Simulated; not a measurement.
Input and command of a calculation (plane waves; scalar-relativistic PAW potentials unless the input names others):

```yaml
crystal:
  lattice:
    - [-0.3346631791, 3.0119686117, 3.0119686117]
    - [3.0119686117, -0.3346631791, 3.0119686117]
    - [3.0119686117, 3.0119686117, -0.3346631791]
  atoms:
    - { symbol: Be, position: [0.125, 0.125, 0.125] }
    - { symbol: Be, position: [0.625, 0.125, 0.125] }
    - { symbol: Be, position: [0.125, 0.125, 0.625] }
    - { symbol: Be, position: [0.125, 0.625, 0.125] }
    - { symbol: Ag, position: [0.5, 0.5, 0.5] }
    - { symbol: Ag, position: [0.75, 0.75, 0.75] }
basis:
  ecutwfc: 420
kpoints:
  mp_grid: { grid: [14, 14, 14] }
hamiltonian:
  xc: pbesol
scf:
  occupations: { method: gaussian, width: 0.15 }
  max_iter: 3
output:
  forces: true
  eigenvalues: true
  stress: true
```

```bash
dft run input.yaml --threads 1 --pin off --max-ram 2560MiB --backend cpu --events-out ev --progress --plain --runs-dir out
```

Abridged log:
```
Pseudopotentials: kind: paw
Pseudopotential: Be, paw, valence charge 2, recommended cutoff 420 eV (normal)
Pseudopotential: Ag, paw, valence charge 19, recommended cutoff 420 eV (normal)
Functional definition: PBEsol
Crystal: 6 atoms, lattice volume = 63.720 Å³
Basis set: ecut = 420 eV, 1241 PW (Γ), exchange–correlation on 60×60×60 points (8 copies of the dense FFT grid, shifted against one another)
Bands: 29, of which v1, the nominal top of the filled ones, is band 23 counted from 1 (22 counted from 0)
Symmetry: 12 space group operations
Space group: R-3m (ITA 166), of the structure as read, at distance tolerance 4.0e-5 Å
k-points: 288 of 2744
Initial density: superposition of atomic densities (neutral atoms: chi_scale 0, normalization atom), corrected by the library's trained network
Initial wavefunctions: pseudopotential atomic-orbital guess
Functional: x = pbesol(κ = 0.804, μ = 0.12345679), c = pbesol(β = 0.046)
SCF iter   1: F=—  HF=-15405.254718 eV  |F-HF|=—  |Δ(HF+E_count)|=         —  Δρ=7.68e-3  dr2=3.13e-2  ethr=1.77e-3  ⟨swp⟩=4.2  Hψ=79678  notcnv=0
SCF iter   2: F=—  HF=-15405.246323 eV  |F-HF|=—  |Δ(HF+E_count)|=   8.39e-3  Δρ=2.23e-3  dr2=3.37e-3  ethr=6.80e-5  ⟨swp⟩=3.1  Hψ=46815  notcnv=0
SCF iter   3: F=—  HF=-15405.245523 eV  |F-HF|=—  |Δ(HF+E_count)|=   8.00e-4  Δρ=1.15e-3  dr2=1.17e-3  ethr=7.33e-6  ⟨swp⟩=2.6  Hψ=37131  notcnv=0
```

Question: What is wrong with this input?

Answer: The fault is too few SCF iterations (scf.max_iter: not typed → 3, the first being the value of the sound run). Setting it back cures it. The log, from which this was withheld above, says: «Error: did not converge after 3 iterations: dr2 = 1.17e-3 (threshold 1.00e-7), under the density mixer `msr1`, which `scf.mixing.algorithm: auto` chose by the deck's other keys (type `scf.mixing.algorithm: msr1` to keep it); raise `scf.max_iter`, which need not help a stalled SCF, or adjust the mixing (`scf.mixing`) or, under a smearing, its width (`scf.occupations.width` …» The run stopped without converging. A reference run from the same start on usual settings converged with pressure 4.17 GPa, largest force 1.511 eV/Å, no gap on the mesh.

The run took 23 s on 1 thread of Arm Neoverse V2, with other jobs on the host, peak memory 0.57 GiB.